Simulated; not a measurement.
# TiSi: the cost of one run

Method: DFT PBE, scalar-relativistic, plane waves, PAW.

## (1) The starting structure

It takes space group Amm2 (No. 38, orthorhombic). The conventional cell has a = 3.799 Å, b = 3.613 Å, c = 4.279 Å, α = 90.00°, β = 90.00°, γ = 90.00°. Around Ti (site symmetry mm2) lie 8 Si at 2.62 to 2.90 Å and 4 Ti at 2.80 Å. Around Si (site symmetry mm2) lie 8 Ti at 2.62 to 2.90 Å.

Structure file:

```xyz
2
Lattice="3.7989 0.0000 0.0000 0.0000 1.8067 2.1395 0.0000 -1.8067 2.1395" Properties=species:S:1:pos:R:3 pbc="T T T"
Ti    0.0000    0.0000    0.1919
Si    1.8995    0.0000    2.3819
```

The structure comes from the Materials Project (structure only).

## (2) Random moves and strain, cell strained

What differs from the listed cell: strain xx, yy, zz, yz, xz, xy = +0.0, -0.9, -0.3, -0.5, -0.3, -0.5 %; atoms moved by 0.15 Å root mean square, at most 0.15 Å.

The input, input.yaml:

```yaml
crystal:
  lattice:
    - [3.7984931261, -0.0185768606, -0.0109409731]
    - [-0.0149964536, 1.7804277561, 2.1244817017]
    - [0.0026730431, -1.7999398228, 2.1409587784]
  atoms:
    - { symbol: Ti, position: [0.0265941975, 0.0637695388, 0.0765829768] }
    - { symbol: Si, position: [0.4734058025, 0.5377304612, 0.5249170232] }
basis:
  ecutwfc: 420
kpoints:
  mp_grid: { grid: [10, 14, 14] }
hamiltonian:
  xc: pbe
scf:
  occupations: { method: gaussian, width: 0.1 }
output:
  forces: true
  stress: true
  eigenvalues: true
```

Launch:

```sh
> dft run input.yaml --threads 1 --pin off --max-ram 1331MiB --backend cpu --events-out ev --progress --plain --runs-dir out
```

Q: Estimate wall time and peak memory on 1 thread of an x86-64 CPU, shared host.

About 16 s, with a peak of 0.72 GiB.
